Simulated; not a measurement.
Crystal: Ta2O5.

```
CELL_PARAMETERS angstrom
3.40078 0.00000 0.00000
-0.00806 3.86025 0.00000
-0.69986 -0.10829 8.18171
ATOMIC_POSITIONS crystal
Ta 0.51129 0.99623 0.53826
Ta 0.90726 0.00856 0.98015
O 0.58029 0.00034 0.77399
O 0.98289 0.98619 0.43012
O 0.47247 0.00858 0.10143
O 0.49368 0.49348 0.54791
O 0.99212 0.50661 0.95813
```

The cell comes from a database or a generator and needn't be the stable form of this composition.

* Program: an electronic-structure code
* Task: relaxation of cell and atoms
* Functional: BLYP
* Dispersion: D3(BJ)
* Potentials or basis: built-in PAW
* Cutoff: 420 eV (not typed: the program's choice for these potentials)
* k mesh: 8 × 7 × 4
* Occupations: fermi-dirac, width 0.05 eV
* Spin: no spin polarisation

At the start: volume 15.34 Å³/atom.

**Question.** How do energy, volume and symmetry change on relaxing?

**Answer.** It ends after 25 steps and the volume is 14.10 Å³/atom (-8.1 %); space group C2/m (No. 12, to 0.05 Å).

The path:
| step | energy change (eV) | largest force (eV/Å) | volume (Å³) |
| --- | --- | --- | --- |
| 1 | 0.0000 | 0.2006 | 107.41 |
| 2 | -0.1157 | 0.2049 | 101.73 |
| 3 | -0.1842 | 0.6171 | 98.48 |
| 4 | -0.4068 | 0.7295 | 96.00 |
| 5 | -0.7309 | 1.0678 | 93.79 |
| 6 | -0.7676 | 1.2799 | 96.89 |
| 7 | -0.9541 | 0.3498 | 97.41 |
| 8 | -0.9781 | 0.5445 | 97.35 |
| 9 | -0.9973 | 0.0818 | 97.97 |
| 10 | -0.9986 | 0.0558 | 97.97 |
| 11 | -0.9990 | 0.0115 | 97.99 |
| 12 | -0.9990 | 0.0014 | 97.99 |
| 13 | -0.9989 | 0.0086 | 98.00 |
| 14 | -0.9988 | 0.0101 | 98.03 |
| 15 | -0.9989 | 0.0069 | 98.02 |
| 16 | -0.9989 | 0.0003 | 98.03 |
| 17 | -1.0928 | 0.0091 | 98.03 |
| 18 | -1.1062 | 0.0612 | 98.58 |
| 19 | -1.1076 | 0.0036 | 98.63 |
| 20 | -1.1075 | 0.0006 | 98.66 |
| 21 | -1.1125 | 0.0013 | 98.66 |
| 22 | -1.1127 | 0.0013 | 98.71 |
| 23 | -1.1130 | 0.0012 | 98.71 |
| 24 | -1.1130 | 0.0006 | 98.71 |
| 25 | -1.1131 | 0.0006 | 98.71 |

Final structure:
```xyz
7
Lattice="3.8442 0.0049 -0.2728 -0.0036 3.8954 0.0218 -1.4476 -0.0655 6.6943" Properties=species:S:1:pos:R:3 pbc="T T T"
Ta    1.4681    3.7839    3.0218
Ta    1.7496    0.0187    6.8095
O     1.6106   -0.0464    4.9047
O     3.3524    3.8711    2.3654
O     1.3129   -0.0030    0.7716
O     1.4647    1.8959    2.9719
O     1.7532    1.9067    6.8594
```

Caveat: the plane-wave basis is chosen anew once the cell has moved, so the energies of steps on either side of that aren't comparable; the pressure holds a Pulay correction of +0.7 GPa for the finite cutoff; the PAW data sets come from PBE, with cores solved anew for the run's functional, which leaves a small shift of forces and pressure.

Cost: the BLYP+D3(BJ) cell relaxation behind this (7 atoms in its input) took 4.3 min of wall time on 4 threads of Arm Neoverse V2, with a peak memory of 0.64 GiB. Launch command: `dft run input.yaml --threads 4 --pin off --max-ram 11264MiB --backend cpu --events-out ev --progress --plain --runs-dir out`. The host was shared, so the time is rough. The program was a development build.
